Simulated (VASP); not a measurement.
EuS:

```
Eu S
1.0
     0.00000    2.97850    2.97850
     2.97850    0.00000    2.97850
     2.97850    2.97850    0.00000
Eu S
1 1
Direct
  0.00000 0.00000 0.00000
  0.50000 0.50000 0.50000
```

| Property | Result |
| --- | --- |
| Program | VASP 6.6.1 |
| Task | relaxation of cell and atoms |
| Functional | PBE |
| Potentials or basis | VASP PAW PBE potentials, release 64 (Eu, S) |
| Cutoff | 600 eV |
| k mesh | 8 × 8 × 8 |
| Occupations | fermi-dirac, width 0.05 eV |
| Spin | collinear spin, ferromagnetic start |
| Starting moments | [7.0, 0.0] μB |

At the start: pressure -2.8 GPa; volume 26.42 Å³/atom.

Question: Where does the relaxation end?

Answer: Over 10 steps the energy falls by 13.7 meV/atom and the volume is 24.87 Å³/atom (-5.9 %); space group Fm-3m (No. 225, to 0.05 Å); moment 6.96 μB per cell.

The path:
| step | energy change (eV) | largest force (eV/Å) | pressure (GPa) | volume (Å³) |
| --- | --- | --- | --- | --- |
| 1 | 0.0000 | 0.0000 | -2.77 | 52.85 |
| 2 | -0.0270 | 0.0000 | 0.56 | 49.44 |
| 3 | -0.0274 | 0.0000 | -0.12 | 49.89 |
| 4 | -0.0275 | 0.0000 | -0.27 | 49.81 |
| 5 | -0.0273 | 0.0000 | 0.29 | 49.62 |
| 6 | -0.0274 | 0.0000 | 0.12 | 49.72 |
| 7 | -0.0275 | 0.0000 | -0.09 | 49.85 |
| 8 | -0.0275 | 0.0000 | -0.16 | 49.81 |
| 9 | -0.0274 | 0.0000 | -0.13 | 49.76 |
| 10 | -0.0274 | 0.0000 | -0.03 | 49.74 |

Final structure:
```cif
data_structure
_symmetry_space_group_name_H-M 'P 1'
_symmetry_Int_Tables_number 1
_cell_length_a 4.1279
_cell_length_b 4.1279
_cell_length_c 4.1279
_cell_angle_alpha 60.000
_cell_angle_beta 60.000
_cell_angle_gamma 60.000
_cell_volume 49.74
loop_
_atom_site_label
_atom_site_type_symbol
_atom_site_fract_x
_atom_site_fract_y
_atom_site_fract_z
_atom_site_occupancy
Eu1 Eu 0.00000 0.00000 0.00000 1
S1 S 0.50000 0.50000 0.50000 1
```

Caveat: a cell with one magnetic atom can't hold antiferromagnetic order, which such compounds often take; without U or exact exchange the f levels are misplaced, which can close gaps and shift moments and volumes.

Run time: the PBE cell relaxation behind this (2 atoms in its input) needed 8.6 min on one MPI rank of AMD EPYC 9R14 (Zen 4). The command was `mpirun -np 1 vasp_std > vasp.out`. The host was shared with other jobs, which can slow a run.
